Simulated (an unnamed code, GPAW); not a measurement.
CdHClO: GLLB-SC, run from Python

These are simulated results from GPAW 26.7.0, not measurements. The cell began as a measured structure and was relaxed with r2SCAN+rVV10 in plane waves (unnamed code). All runs are without spin polarisation.

It is hexagonal, P6_3mc (No. 186); conventional cell a = 3.673 Å, c = 10.084 Å, 14.73 Å³ an atom. Around Cd lie 3 O at 2.26 Å and 3 Cl at 2.72 Å; around H lie 1 O at 0.97 Å and 3 Cl at 2.65 Å; around Cl lie 3 H at 2.65 Å and 3 Cd at 2.72 Å; around O lie 1 H at 0.97 Å and 3 Cd at 2.26 Å.

GLLB-SC is a model potential. Its fundamental gap is the Kohn-Sham gap plus a derivative discontinuity, which the script evaluates at the band edges among the listed k points. Its total energy isn't variational and serves nothing here.

The script, run.py:

```python
import json
from ase import Atoms
from gpaw import GPAW, PW, FermiDirac

atoms = Atoms(['Cd', 'Cd', 'H', 'H', 'Cl', 'Cl', 'O', 'O'],
              cell=[[3.67338837, 0.0, 0.0], [-1.83669418, 3.18124765, 0.0], [0.0, 0.0, 10.08354787]],
              scaled_positions=[[0.333333333, 0.666666667, 0.009610145], [0.666666667, 0.333333333, 0.509610145], [0.0, 0.0, 0.183081346], [0.0, 0.0, 0.683081346], [0.333333333, 0.666666667, 0.340748703], [0.666666667, 0.333333333, 0.840748703], [0.0, 0.0, 0.086969806], [0.0, 0.0, 0.586969806]],
              pbc=True)
calc = GPAW(mode=PW(400), xc='GLLBSC', kpts={'size': (6, 6, 2), 'gamma': True},
            occupations=FermiDirac(0.02), maxiter=100, legacy_gpaw=True, txt='gpaw.txt')
atoms.calc = calc
res = {'energy': atoms.get_potential_energy(force_consistent=True)}
res['electrons'] = calc.get_number_of_electrons()
res['k'] = calc.get_ibz_k_points().tolist()
res['levels'] = [calc.get_eigenvalues(kpt=i).tolist() for i in range(len(res['k']))]
points = [[0.0, 0.0, 0.0], [0.5, 0.0, 0.0], [0.333333, 0.333333, 0.0], [0.0, 0.0, 0.5], [0.5, 0.0, 0.5], [0.333333, 0.333333, 0.5]]
bands = calc.fixed_density(kpts=points, symmetry='off', nbands=round(res['electrons']) // 2 + 6, convergence={'bands': -2}, txt='bands.txt')
res['points'] = [bands.get_eigenvalues(kpt=i).tolist() for i in range(len(points))]
homo, lumo = bands.get_homo_lumo()
potential = calc.hamiltonian.xc.response.calculate_discontinuity_potential(homo, lumo)
res['discontinuity'] = bands.hamiltonian.xc.response.calculate_discontinuity(potential)
json.dump(res, open('results.json', 'w'))
print('free energy (eV):', round(res['energy'], 5))
```

Command: `python run.py`.

The log gpaw.txt, trimmed of paths, versions and times, then the last line on the terminal. An iter line gives the energy in eV and the logarithms of the changes of orbitals (plane waves alone) and density (c: converged):

```
___ ___ ___ _ _ _
 |   |   |_  | | | |

 | | | | | . | | | |

 |__ |  _|___|_____|  26.7.0
 |___|_|

Input parameters:
  kpts: {gamma: True,
         size: (6, 6, 2)}
  maxiter: 100
  mode: {ecut: 400.0,
         name: pw}
  occupations: {fixmagmom: False,
                name: fermi-dirac,
                width: 0.02}
  xc: GLLBSC

System changes: positions, numbers, cell, pbc, initial_charges, initial_magmoms

Initialize ...

species:
  Cd:
    name:    Cadmium
    Z:       48.0
    valence: 12
    core:    36
    charge:  0.0  # [|e|]
    compensation charges:
      type: gauss
      rc: 0.38  # [Å]
      lmax: 2
    cutoffs:
      filter: 2.12  # [Å]
      core: 2.62  # [Å]
    projectors
    | kind |    occ | energy [eV] | rcut [Å] |

    |------|--------|-------------|----------|

    |   5s |  2.000 |      -8.047 |    1.191 |

    |   5p |  0.000 |      -3.235 |    1.228 |

    |   4d | 10.000 |     -14.478 |    1.164 |

    |    s |        |      19.165 |    1.191 |

    |    p |        |      23.976 |    1.228 |

    |    d |        |      12.733 |    1.164 |

    Using partial waves for Cd as LCAO basis

  H:
    name:    Hydrogen
    Z:       1.0
    valence: 1
    core:    0
    charge:  0.0  # [|e|]
    compensation charges:
      type: gauss
      rc: 0.15  # [Å]
      lmax: 2
    cutoffs:
      filter: 0.85  # [Å]
      core: 0.53  # [Å]
    projectors
    | kind |    occ | energy [eV] | rcut [Å] |

    |------|--------|-------------|----------|

    |   1s |  1.000 |     -10.450 |    0.476 |

    |    s |        |      16.761 |    0.476 |

    |    p |        |       0.000 |    0.476 |

    Using partial waves for H as LCAO basis

  Cl:
    name:    Chlorine
    Z:       17.0
    valence: 7
    core:    10
    charge:  0.0  # [|e|]
    compensation charges:
      type: gauss
      rc: 0.25  # [Å]
      lmax: 2
    cutoffs:
      filter: 1.40  # [Å]
      core: 1.49  # [Å]
    projectors
    | kind |    occ | energy [eV] | rcut [Å] |

    |------|--------|-------------|----------|

    |   3s |  2.000 |     -24.525 |    0.794 |

    |   3p |  5.000 |     -12.463 |    0.794 |

    |    s |        |       2.686 |    0.794 |

    |    p |        |      14.748 |    0.794 |

    |    d |        |       0.000 |    0.794 |

    Using partial waves for Cl as LCAO basis

  O:
    name:    Oxygen
    Z:       8.0
    valence: 6
    core:    2
    charge:  0.0  # [|e|]
    compensation charges:
      type: gauss
      rc: 0.21  # [Å]
      lmax: 2
    cutoffs:
      filter: 1.17  # [Å]
      core: 0.83  # [Å]
    projectors
    | kind |    occ | energy [eV] | rcut [Å] |

    |------|--------|-------------|----------|

    |   2s |  2.000 |     -28.986 |    0.688 |

    |   2p |  4.000 |     -13.358 |    0.598 |

    |    s |        |      -1.774 |    0.688 |

    |    p |        |      13.853 |    0.598 |

    |    d |        |       0.000 |    0.619 |

    Using partial waves for O as LCAO basis

Reference energy: -333366.956867  # eV

Spin-paired calculation

Convergence criteria:
 Maximum [total energy] change in last 3 cyles: 0.0005 eV / valence electron
 Maximum integral of absolute [dens]ity change: 0.0001 electrons / valence electron
[... 7 lines left out ...]
  ( 1  0  0)  ( 0 -1  0)
  ( 0  1  0)  (-1  0  0)
  ( 0  0  1)  ( 0  0  1)

72 k-points: 6 x 6 x 2 Monkhorst-Pack grid + [1/12,1/12,1/4]
26 k-points in the irreducible part of the Brillouin zone
       k-points in crystal coordinates                weights
   0:     0.00000000    0.00000000    0.00000000          1/72
   1:     0.00000000    0.00000000    0.50000000          1/72
   2:     0.16666667   -0.16666667    0.00000000          2/72
   3:     0.16666667   -0.16666667    0.50000000          2/72
   4:     0.16666667    0.00000000    0.00000000          4/72
   5:     0.16666667    0.00000000    0.50000000          4/72
   6:     0.16666667    0.16666667    0.00000000          2/72
   7:     0.16666667    0.16666667    0.50000000          2/72
   8:     0.33333333   -0.33333333    0.00000000          2/72
   9:     0.33333333   -0.33333333    0.50000000          2/72
          ...
  25:     0.50000000    0.50000000    0.50000000          1/72

Wave functions: Plane wave expansion
  Cutoff energy: 400.000 eV
  Number of coefficients (min, max): 2096, 2178
  Pulay-stress correction: 0.000000 eV/Ang^3 (de/decut=0.000000)
  Using FFTW library
  ScaLapack parameters: grid=1x1, blocksize=None
  Wavefunction extrapolation:
    Improved wavefunction reuse through dual PAW basis

Occupation numbers: Fermi-Dirac:
  width: 0.0200  # eV

Eigensolver
   Davidson(niter=2)

Densities:
  Coarse grid: 18*18*48 grid
  Fine grid: 36*36*96 grid
  Total Charge: 0.000000

Density mixing:
  Method: separate
  Backend: msr1
  Linear mixing parameter: 0.05
  old densities: 10
  Width of damping distribution: 1.1
  Damping of long wavelength oscillations: 20

Hamiltonian:
  XC and Coulomb potentials evaluated on a 36*36*96 grid
  Using the GLLBSC Exchange-Correlation functional
  External potential:
    NoExternalPotential

XC parameters: GLLBSC functional being used consists of
  -----------------------------------------------------------------------
  | Weight | Module     | Description                                   |

  -----------------------------------------------------------------------
  |  1.000 | SCREENING  | GGA_X_PBE_SOL with 2 nearest neighbor stencil |

  |  1.000 | RESPONSE   | eps=0.0500 eV                                 |

  |  1.000 | XC         | GGA_C_PBE_SOL with 2 nearest neighbor stencil |

  -----------------------------------------------------------------------

Total number of cores used: 1

Number of atoms: 8
Number of atomic orbitals: 36
Number of bands in calculation: 36
Number of valence electrons: 52
Bands to converge: occupied

... initialized

Initializing position-dependent things.

Density initialized from atomic densities
Creating initial wave functions:
  36 bands from LCAO basis set
Positions:
   0 Cd     0.000000    2.120832    0.096904    ( 0.0000,  0.0000,  0.0000)
   1 Cd     1.836694    1.060416    5.138678    ( 0.0000,  0.0000,  0.0000)
   2 H      0.000000    0.000000    1.846110    ( 0.0000,  0.0000,  0.0000)
   3 H      0.000000    0.000000    6.887883    ( 0.0000,  0.0000,  0.0000)
   4 Cl     0.000000    2.120832    3.435956    ( 0.0000,  0.0000,  0.0000)
   5 Cl     1.836694    1.060416    8.477730    ( 0.0000,  0.0000,  0.0000)
   6 O      0.000000    0.000000    0.876964    ( 0.0000,  0.0000,  0.0000)
   7 O      0.000000    0.000000    5.918738    ( 0.0000,  0.0000,  0.0000)

Unit cell:
           periodic     x           y           z      points  spacing
  1. axis:    yes    3.673388    0.000000    0.000000    18     0.1767
  2. axis:    yes   -1.836694    3.181248    0.000000    18     0.1767
  3. axis:    yes    0.000000    0.000000   10.083548    48     0.2101

  Lengths:   3.673388   3.673388  10.083548
  Angles:   90.000000  90.000000 120.000000

Effective grid spacing dv^(1/3) = 0.1964

iter:   1   -36.030193
iter:   2   -34.442602   -0.75  -1.03
iter:   3   -31.617948   -0.49  -1.01
iter:   4   -29.141767   -1.17  -1.13
iter:   5   -28.721041   -1.40  -1.25
iter:   6   -28.409590   -1.72  -1.66
iter:   7   -28.207364   -2.18  -2.09
iter:   8   -28.117395   -2.59  -2.01
iter:   9   -28.300521   -3.42  -2.16
iter:  10   -28.305143   -4.26  -3.21
iter:  11   -28.305816c  -5.17  -3.25
iter:  12   -28.295011c  -5.62  -3.47
iter:  13   -28.294340c  -6.20  -4.17c
iter:  14   -28.294606c  -6.67  -4.37c
iter:  15   -28.295250c  -6.96  -4.56c
iter:  16   -28.294908c  -7.54c -4.81c

Converged after 16 iterations.

Energy contributions relative to reference atoms: (reference = -333366.956867)

Kinetic:       +110.007841
Potential:      -97.699865
External:        +0.000000
XC:             -40.943359
Entropy (-ST):   -0.000000
Local:           +0.340475
SIC:             +0.000000
--------------------------
Free energy:    -28.294908
Extrapolated:   -28.294908

GLLBSC response reference energy: -0.16890 eV (from HOMO)

Showing only first 2 kpts
 Kpt  Band  Eigenvalues  Occupancy
  0    24     -0.16897    2.00000
  0    25     -0.16897    2.00000
  0    26      3.10093    0.00000
  0    27      5.12623    0.00000

  1    24     -0.24405    2.00000
  1    25     -0.24405    2.00000
  1    26      4.00120    0.00000
  1    27      4.00120    0.00000

Fermi level: 1.72598

Gap: 3.270 eV
Transition (v -> c):
  (s=0, k=0, n=25, [0.00, 0.00, 0.00]) -> (s=0, k=0, n=26, [0.00, 0.00, 0.00])
No difference between direct/indirect transitions

free energy (eV): -28.29491
```

The gap in the log is over the mesh alone; results.json adds the listed points. GLLB-SC gives a gap of 4.65 eV (3.270 eV Kohn-Sham over the listed points plus 1.383 eV discontinuity). On the same cell, plane-wave PBE (unnamed code, 12×12×4 k points and the special points) gives a gap of 2.56 eV and r2SCAN a gap of 3.15 eV; on shared hosts these took about 26 and 55 core-seconds on the 8-atom cell. Semilocal gaps usually lie below measured ones.

The runs are scalar-relativistic, without spin-orbit coupling.
